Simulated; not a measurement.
What a change of settings does to a run on ThTe

The cell is COD entry 9008792, as deposited and not checked against the literature; nothing was relaxed.

First run: DFT, PBE, all-electron LAPW, scalar-relativistic.

```yaml
crystal:
  lattice:
    - [3.827, 0.0, 0.0]
    - [0.0, 3.827, 0.0]
    - [0.0, 0.0, 3.827]
  atoms:
    - { symbol: Th, position: [0.0, 0.0, 0.0] }
    - { symbol: Te, position: [0.5, 0.5, 0.5] }
kpoints:
  mp_grid: { grid: [9, 9, 9] }
scf:
  occupations: { method: fermi_dirac, width: 0.05 }
hamiltonian:
  xc: pbe
  pseudopotentials:
    kind: all_electron
    lapw: { basis_error: 0.0005 }
    nuclear_model: point
output:
  forces: true
  stress: true
  eigenvalues: true
```

Result: converged; pressure 1.88 GPa; no gap on the k mesh; 10 SCF iterations.

No spin–orbit coupling, which matters for the heavy atoms here.

The input is then changed:

```diff
@@ -11,4 +11,5 @@
 scf:
   occupations: { method: fermi_dirac, width: 0.05 }
+  algorithm: direct_min
 hamiltonian:
   xc: pbe
@@ -17,7 +18,10 @@
     lapw: { basis_error: 0.0005 }
     nuclear_model: point
+  hubbard: { sites: [{ species: Th, l: f, u_eff: 2.0 }], double_counting: fll }
 output:
   forces: true
   stress: true
   eigenvalues: true
+basis:
+  xc_grid: 4
```

Problem. Predict the outcome of the changed run.

Solution. It converged; pressure 3.37 GPa; no gap on the k mesh; 7 SCF iterations.

Cost: of two timed runs behind this (inputs of 2 atoms), the shorter needed 12 s of wall time and the longer 75 s, on one thread of AMD EPYC 7571 (where recorded). Launch command of the longer: `dft run input.yaml --threads 1 --pin off --max-ram 2048MiB --backend cpu --events-out ev --progress --plain --runs-dir out`. Some hosts were shared, so the times are rough. The program was a development build.
